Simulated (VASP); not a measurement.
A run of VASP 6.6.1 is set up as follows.

The input INCAR:

```
  ALGO = Normal
  EDIFF = 1E-7
  EDIFFG = -0.005
  ENCUT = 600
  GGA = PE
  IBRION = 2
  ISIF = 3
  ISMEAR = 0
  KPAR = 4
  LASPH = True
  LCHARG = False
  LREAL = False
  LWAVE = False
  NELM = 80
  NSW = 90
  PREC = Accurate
  SIGMA = 0.03
```

Contents of KPOINTS:

```
k-points
0
Gamma
  6 6 6
```

POSCAR

```
LiTaO3                                  
1.0
    2.5956725690      1.4986122527      4.6389447156
   -2.5956725690      1.4986122527      4.6389447156
    0.0000000000     -2.9972245155      4.6389447156
  Li              Ta              O             
     2     2     6
Direct
     0.2819429324236590    0.2819429324236590    0.2819429324236651
     0.7819429324236590    0.7819429324236590    0.7819429324236653
     0.9999277086605055    0.9999277086605055    0.9999277086604726
     0.4999277086605057    0.4999277086605057    0.4999277086604726
     0.1185033997547202    0.3636585927839869    0.7270673663771271
     0.7270673663771295    0.1185033997547443    0.3636585927839963
     0.3636585927839887    0.7270673663771071    0.1185033997547418
     0.2270673663771072    0.8636585927839887    0.6185033997547417
     0.8636585927839868    0.6185033997547200    0.2270673663771271
     0.6185033997547443    0.2270673663771295    0.8636585927839961
```

Potentials or basis: VASP PAW PBE potentials, release 64 (Li_sv, Ta_pv, O).

Command:

```bash
$ cat potpaw_PBE.64/Li_sv/POTCAR potpaw_PBE.64/Ta_pv/POTCAR potpaw_PBE.64/O/POTCAR > POTCAR
$ mpirun -np 4 vasp_std > vasp.out
```

What does it give for the relaxed volume?

10.82 Å³/atom.

Predict the space group after relaxing (to 0.05 Å).

R3c (No. 161).

Predict the band gap on the k mesh.

3.71 eV, indirect (least direct gap 3.73 eV).

Forces on the atoms (eV/Å):
```
Li   0.000  0.000  0.005
Li   0.000  0.000  0.005
Ta   0.000  0.000  0.001
Ta   0.000  0.000  0.001
O   -0.003  0.002 -0.002
O    0.000 -0.003 -0.002
O    0.003  0.002 -0.002
O   -0.003  0.002 -0.002
O    0.003  0.002 -0.002
O    0.000 -0.003 -0.002
```

Caveat: the cutoff is under 1.25 times the usual one of these potentials, so pressure, stress and relaxed cells hold a basis-set (Pulay) error; spin-orbit coupling is left out, which moves the levels of the heavy elements. A hybrid or GW would open this gap; PBE tends to underestimate it.

The PBE cell relaxation behind this (10 atoms in its input) needed 2 min of wall time on 4 MPI ranks of Intel Xeon Platinum 8375C (Ice Lake). The host was shared, so the time is rough.
